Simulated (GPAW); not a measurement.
Here is a GPAW 26.7.0 calculation.

run.py

```python
from ase import Atoms
from ase.dft.bandgap import bandgap
from ase.io import write
from ase.units import GPa
from gpaw import GPAW, PW

atoms = Atoms(['Mo', 'Cr', 'B', 'B', 'B', 'B'],
              cell=[[3.0192118738, 0.0, 0.0],
                    [-1.5096059369, 2.6147141821, 0.0],
                    [0.0, 0.0, 6.261584]],
              scaled_positions=[[0.0, 0.0, 0.5],
                                [0.0, 0.0, 0.0],
                                [0.6666666667, 0.3333333333, 0.234684],
                                [0.6666666667, 0.3333333333, 0.765316],
                                [0.3333333333, 0.6666666667, 0.234684],
                                [0.3333333333, 0.6666666667, 0.765316]],
              pbc=True)
atoms.set_initial_magnetic_moments([1.0, 3.0, 0.0, 0.0, 0.0, 0.0])

calc = GPAW(mode=PW(800),
            xc='MGGA_X_R2SCAN+MGGA_C_R2SCAN',
            kpts={'size': (7, 7, 3), 'gamma': True},
            occupations={'name': 'fermi-dirac', 'width': 0.05},
            nbands=33,
            convergence={'density': 1e-05, 'energy': 1e-05},
            maxiter=150,
            txt='gpaw.txt')
atoms.calc = calc
energy = atoms.get_potential_energy()
forces = atoms.get_forces()
stress = atoms.get_stress()
calc.write('gs.gpw')
write('result.traj', atoms)
print(f'Energy: {energy:.6f} eV')
print('Forces (eV/A):')
print(forces.round(4))
print('Stress (GPa):', (stress / GPa).round(3))
print('Moments:', calc.get_magnetic_moments().round(3))
print('Fermi level:', round(calc.get_fermi_level(), 4), 'eV')
print(f'Gap: {bandgap(calc)[0]:.4f} eV, direct: {bandgap(calc, direct=True)[0]:.4f} eV')

path = atoms.cell.bandpath('GMKGALHA,LM,KH', npoints=80, eps=1e-4)
bs_calc = calc.fixed_density(kpts=path, symmetry='off', nbands=47,
                             convergence={'bands': 'CBM+6.0', 'eigenstates': 1e-6}, txt='bands.txt')
bs = bs_calc.band_structure()
bs.write('bs.json')
print(f'Gap on the path: {bandgap(bs_calc)[0]:.4f} eV')
```

Potentials or basis: GPAW PAW data sets (gpaw-data 1.2.1), pw.

Run with:

```sh
$ OMP_NUM_THREADS=1 python run.py
```

(1) Estimate the band gap along the path.

(2) Predict the site moments.

(3) Predict the net moment.

Answers

(1) none (metal or under the smearing width).

(2) Mo -0.02; Cr +2.25; B -0.01 μB.

(3) 2.26 μB per cell.

Caveat: the PAW data sets were made with another functional, which shifts forces and pressure a little; a cell with one magnetic atom can't hold antiferromagnetic order, which such compounds often take.

Cost: the r2SCAN band structure behind this (6 atoms in its input) took 9.7 min of wall time on one thread of Arm Neoverse V2. The host was shared with other jobs.
